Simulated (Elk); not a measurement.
# Which element?

Cell vectors (Å):

```
 1.8808  1.0859  3.5141
-1.8808  1.0859  3.5141
 0.0000 -2.1718  3.5141
```

```tsv
atom	a	b	c
X	0.7740	0.7740	0.7740
X	0.2260	0.2260	0.2260
```

Method: LDA, all-electron APW+lo in Elk 11.2.3 with local patches, scalar-relativistic. k mesh 16×16×16, line width of 0.190 eV, RKmax 7.5.

Independent-particle optical response of a crystal from Kohn-Sham bands on the k mesh, Lorentzian lines, Drude term, no local fields or excitons; Cartesian axes as in the cell vectors.

```json
{
 "Line width": "0.1905 eV",
 "Further gaussian width": "0.3 eV"
}
```

```
photon energy (eV)  dielectric imag xx
               0.8               53.87
               1.6               36.22
               2.4               29.44
               3.2               22.72
                 4                12.9
               4.8                9.47
               5.6                7.84
               6.4                4.34
               7.2                2.59
                 8                2.49
               8.8                2.63
               9.6                1.99
              10.4                1.44
              11.2                 1.1
                12                0.89
              12.8                0.71
              13.6                0.57
              14.4                0.52
              15.2                0.45
                16                0.39
              16.8                0.34
              17.6                0.29
              18.4                0.21
              19.2                0.18
                20                0.16
              20.8                0.14
              21.6                0.11
              22.4                0.09
              23.2                0.08
                24                0.07
              24.8                0.06
```

All X atoms are one element. Which one was computed?

As; the crystal is As (R-3m).

Known limits: this read-out of Elk was held against a second program or published values on a few crystals only; spectra summed at the mesh points alone.

A run of the Elk calculation behind this (2 atoms in its input) took 46 s of wall time on one thread of Arm Neoverse N1. Launch command: `OMP_NUM_THREADS=1 elk`. The host was shared with other jobs.
